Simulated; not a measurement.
# WN2: a line through a two-coordinate scan, part 2 of 2

How does the energy of WN2 (R-3m, No. 166; 3 atoms in the cell) vary with c/a of the conventional cell, at volume per atom = 10.882 Å³?

DFT PBE+D3(BJ), scalar-relativistic, plane waves, PAW. The steps go on from the part before.

## (9) Grid point (10.882 Å³, 5.676)

File input.yaml:

```yaml
crystal:
  lattice:
    - [1.355481282, 0.782587483, 5.1292315364]
    - [-1.355481282, 0.782587483, 5.1292315364]
    - [0.0, -1.5651749661, 5.1292315364]
  atoms:
    - { symbol: W, position: [0.0, 0.0, 0.0] }
    - { symbol: "N", position: [0.2601709839, 0.2601709839, 0.2601709839] }
    - { symbol: "N", position: [0.7398290161, 0.7398290161, 0.7398290161] }
basis:
  ecutwfc: 520.0
kpoints:
  mp_grid: { grid: [15, 15, 15] }
hamiltonian:
  xc: pbe
  dispersion: d3bj
scf:
  occupations: { method: gaussian, width: 0.03 }
output:
  forces: true
  stress: true
  eigenvalues: true
  write_density: true
  write_potential: true
  elf: true
  volumetric_format: npy
```

Started as:

```
$ dft run input.yaml --threads 1 --pin off --max-ram 2048MiB --backend cpu --events-out ev --progress --plain --runs-dir out
```

The program printed:

```text
Warning: RAYON_NUM_THREADS=1 ignored (pool sized by the plan → 1); use --threads N
basis.fft_grid_basis auto: the FFT boxes are laid along the combinations [[1, -1, 0], [0, 1, 0], [0, -1, 1]] of the cell's own vectors, 2.711, 5.363 and 2.711 Å long. The dense box has 24×40×24 points. Along the cell's own vectors, as sized, it would have 40×40×40, 2.78 times as many. Of the 12 symmetry operations that the crystal satisfies within crystal.symmetry.tolerance (time reversal apart; of a slab, those that keep its plane) the dense box along the cell's own vectors carries 12, and the one as laid loses 8 of those. basis.fft_grid_basis: typed keeps the cell's own vectors: state it where this run's energies or levels are differenced outside the engine with another run's, or held beside a run that keeps those vectors. Those combinations have planes normal to reciprocal vector 3, as the cell's own vectors have. Each planar average written beside output.write_density, output.write_potential has a row for each plane of the box: 24. The volumetric files lie along those combinations, not along the cell's own vectors: a cube or XSF file states them, and fields.json those of NumPy files.
Engine: dft, x86_64-unknown-linux-gnu
Pseudopotentials: kind: paw
Pseudopotential: W, paw, valence charge 14, recommended cutoff 420 eV (normal), W.paw
Pseudopotential: N, paw, valence charge 5, recommended cutoff 420 eV (normal), N.paw
Functional definition: PBE
  parameter kappa = 0.804
  parameter beta = 0.06672455060314922
  exchange = pbe_x(kappa = kappa, mu = beta*pi^2/3)
  correlation = pbe_c(beta = beta)
Crystal: 3 atoms, lattice volume = 32.646 Å³
Basis set: ecut = 520 eV, 847 PW (Γ), FFT grids on a1−a2, a2, −a2+a3, exchange–correlation on 48×80×48 points (8 copies of the dense FFT grid, shifted against one another)
Bands: 16, of which v1, the nominal top of the filled ones, is band 12 counted from 1 (11 counted from 0)
Symmetry: 12 space group operations
Space group: R-3m (ITA 166), of the structure as read, at distance tolerance 3.2e-5 Å
k-points: 344 of 3375
Non-local potential: W, projectors of the file, l = 0: 3, l = 1: 2, l = 2: 2, l = 3: 1
Non-local potential: N, projectors of the file, l = 0: 2, l = 1: 2, l = 2: 1
PAW form: soft (Blöchl's): semilocal exchange-correlation on the pseudo side does not see the compensation charge
PAW one-centre angular grid: W, 590 points (default); XC on 64 Gauss nodes
PAW one-centre angular grid: N, 110 points (default); XC on 64 Gauss nodes
Initial density: superposition of atomic densities (neutral atoms: chi_scale 0, normalization atom), corrected by the library's trained network
Initial wavefunctions: pseudopotential atomic-orbital guess
Functional: x = pbe(κ = 0.804, μ = 0.2195149727645171), c = pbe(β = 0.06672455060314922)
SCF iter   1: F=—  HF=-11151.448631 eV  |F-HF|=—  |Δ(HF+E_count)|=         —  Δρ=1.19e-2  dr2=7.59e-2  ethr=1.77e-3  ⟨swp⟩=6.6  Hψ=32930  notcnv=0
preconditioner: auto → none  [insulator: Δε(μ)=0.154 eV  Ē_g=11.281 eV  σ=0.030 eV  W_gap=1.00  n_scr=4 (ndim 8)  ℏωp=26.0 eV  f_vac=0.129  D(μ)=0.00/eV (n_scr^D=0)  ε∞_Penn≈6.3]
SCF iter   2: F=—  HF=-11151.445291 eV  |F-HF|=—  |Δ(HF+E_count)|=   3.34e-3  Δρ=1.22e-2  dr2=7.50e-2  ethr=3.16e-4  ⟨swp⟩=3.1  Hψ=12319  notcnv=0
SCF iter   3: F=—  HF=-11151.432929 eV  |F-HF|=—  |Δ(HF+E_count)|=   1.24e-2  Δρ=4.32e-3  dr2=6.50e-3  ethr=3.13e-4  ⟨swp⟩=2.0  Hψ=8458  notcnv=0
SCF iter   4: F=—  HF=-11151.432217 eV  |F-HF|=—  |Δ(HF+E_count)|=   7.12e-4  Δρ=1.71e-3  dr2=4.03e-4  ethr=2.71e-5  ⟨swp⟩=2.0  Hψ=8529  notcnv=0
SCF iter   5: F=—  HF=-11151.432370 eV  |F-HF|=—  |Δ(HF+E_count)|=   1.54e-4  Δρ=2.68e-4  dr2=7.20e-6  ethr=1.68e-6  ⟨swp⟩=2.0  Hψ=8199  notcnv=0
SCF iter   6: F=—  HF=-11151.432395 eV  |F-HF|=—  |Δ(HF+E_count)|=   2.49e-5  Δρ=5.01e-5  dr2=2.87e-7  ethr=3.00e-8  ⟨swp⟩=2.8  Hψ=10854  notcnv=0
SCF iter   7: F=-11151.432396 eV  HF=-11151.432396 eV  |F-HF|=1.41e-8  |Δ(HF+E_count)|=   6.23e-7  Δρ=9.13e-6  dr2=1.13e-8  ethr=4.17e-10  ⟨swp⟩=14.0  Hψ=49331  notcnv=0
SCF 1 converged in 7 iterations: F = -11151.432396 eV  dr2 = 1.13e-8
SCF converged after 7 iterations
Free energy (F): -11151.432396 eV
Harris-Foulkes:  -11151.432396 eV  (|F-HF|=1.41e-8)
Internal energy: -11151.432396 eV  (E = F + TS)
E sigma→0 (E₀):  -11151.432396 eV
Fermi energy:    13.423876 eV
--- Per-component energies (eV) ---
  E_band       = -173.199098
  E_kinetic    = 729.113552
  E_local      = -1991.320167  (includes V_loc(G=0)·N_el)
  E_nonlocal   = 92.742021
  E_hartree    = 778.716124
  E_xc         = -391.608508
  E_vxc        = -397.224332  (∫ρ·V_xc dr)
  E_paw        = -8817.810052  (= ΣΔE_a)
  E_vpaw       = -163.943977  (= ΣTr[D̂ρ^β])
  E_aug_tail   = -0.000012  (compensation charges beyond the density's cutoff)
  E_ewald      = -1550.395308
  E_disp       = -0.870046  (pairwise vdW)
  E_smearing   = -0.000000  (= −TS)
  E_closure    = 0.000000  (closes the sum)
  Σ components = -11151.432396   (vs F -11151.432396, Δ=0.00e0)
--- Forces (eV/Å), atoms counted from 1 ---
  atom   1  W     -0.00000000     0.00000000    -0.00000000
  atom   2  N      0.00000000     0.00000000    -2.17506724
  atom   3  N      0.00000000    -0.00000000     2.17506724
  max |Σ_I F_I| component: 1.64e-31 eV/Å
--- Stress (GPa, compression-positive) ---
       95.021170       0.000000       0.000000
        0.000000      95.021170       0.000000
        0.000000       0.000000      21.434942
  P = ⅓ Tr σ = 70.4924 GPa (704.924 kbar)
--- Band table (eV; the first three rows and the last of 344) ---
  k-point 0: bands = ["-61.3194", "-25.8277", "-25.1180", "-25.1180", "-4.2098", "-0.0899", "5.5100", "7.2770", "7.2770", "12.0564", "13.3154", "13.3154", "13.9429", "13.9429", "15.9023", "21.8295"]
  k-point 1: bands = ["-61.3127", "-25.8121", "-25.2021", "-25.1353", "-4.0505", "-0.2061", "5.6499", "7.1869", "7.3915", "12.2513", "12.4784", "12.6911", "14.3899", "14.6034", "15.9634", "21.5864"]
  k-point 2: bands = ["-61.2936", "-25.7681", "-25.4345", "-25.1840", "-3.6067", "-0.5180", "6.0118", "7.0664", "7.6979", "11.1566", "11.9652", "12.6936", "14.5886", "15.4439", "16.2123", "21.2363"]
  k-point 343: bands = ["-61.3127", "-25.8128", "-25.2021", "-25.1353", "-3.9487", "-0.4682", "6.3595", "7.0960", "7.3997", "10.9087", "12.4390", "12.6731", "14.3687", "14.5951", "17.1481", "21.5676"]
```

It took 5.9 s on 1 thread of AMD EPYC 9R45 (Zen 5), shared host; peak memory 0.5 GiB.

Axes a, b and c in the maps are those of this run's conventional cell (a, b, c = 2.711, 2.711, 15.388 Å).

Density in a lattice plane of the grid's cell (edges 2.71 and 15.39 Å, at 0.000 of the third edge), which holds W and N.

Ten even steps from ' ' (0.01 e/Å³) to '@' (4.94 e/Å³):
```
--::......::
            
            
            
##==..  ..==
--::......::
    ..--..  
    ......  
            
            
            
    ......  
    ..--..  
--::......::
##==..  ..==
            
            
            
--::......::
##@@::  ::@@
```
Columns run along the first of these edges and rows up along the second, over one cell in 6 and 20 even steps from the bottom left corner. Atoms in the plane (fractional): W at (0.00, 0.00), N at (1.00, 0.26), N at (1.00, 0.74).

ELF in the same plane.

Ten even steps from '0' (0.00) to '9' (0.79):
```
645854
127972
000100
983038
298189
983338
323432
027873
015851
000000
015851
037872
323432
983338
298189
983038
000100
127972
645854
073337
```
Columns run along the first of these edges and rows up along the second, over one cell in 6 and 20 even steps from the bottom left corner. Atoms in the plane (fractional): W at (0.00, 0.00), N at (1.00, 0.26), N at (1.00, 0.74).

Both are smooth fields of the valence electrons: close to the nuclei they are not physical.

The highest ELF values outside the cores: 0.86 beside N, off the lines to its neighbours, 0.6 Å from N.

That is 576 meV/atom from the zero.

## (10) What came out

What follows sums up all 2 parts.

```
c/a of the conventional cell  step  energy (meV/atom)  slope (meV/atom per unit)  pressure (GPa)  band gap on the k-mesh (eV)  largest force on an atom (eV/Å)
                       3.944     –                166                       −152            22.5                         0.00                             2.65
                       4.128     3                145                        −72            28.0                         0.00                             2.79
                       4.320     4                140                         19            33.7                         0.05                             2.88
                       4.521     5                154                        116            39.6                         0.15                             2.92
                       4.732     6                189                        214            45.6                         0.27                             2.89
                       4.952     7                247                        312            51.8                         0.41                             2.80
                       5.183     –                330                        407            58.0                         0.56                             2.65
                       5.424     8                439                        499            64.3                         0.56                             2.43
                       5.676     9                576                        587            70.5                         0.22                             2.17
```

Energies count from the relaxed crystal. Rows without a step come from runs not printed here or follow by symmetry. Slopes come from the forces (and the stress, where the cell changes), not from differences of energies.

In words: The lowest point of the line is at 4.320, 140 meV/atom from the zero. A fit to energies and slopes at the lowest point and its two neighbours puts the minimum at 4.2804, with a curvature of about 480 meV/atom per (unit)². The highest point computed, at 5.676, lies 436 meV/atom above the lowest. The gap on the mesh reads zero on part of the line; semilocal functionals close small gaps early. This is one cut through a surface in two coordinates; the map's lowest point lies off it. A rigid map gives upper bounds: relaxing the other coordinates can only lower a point. The gap on the mesh closes on part of the grid. These runs have no spin-orbit coupling; with W it would split and shift bands.
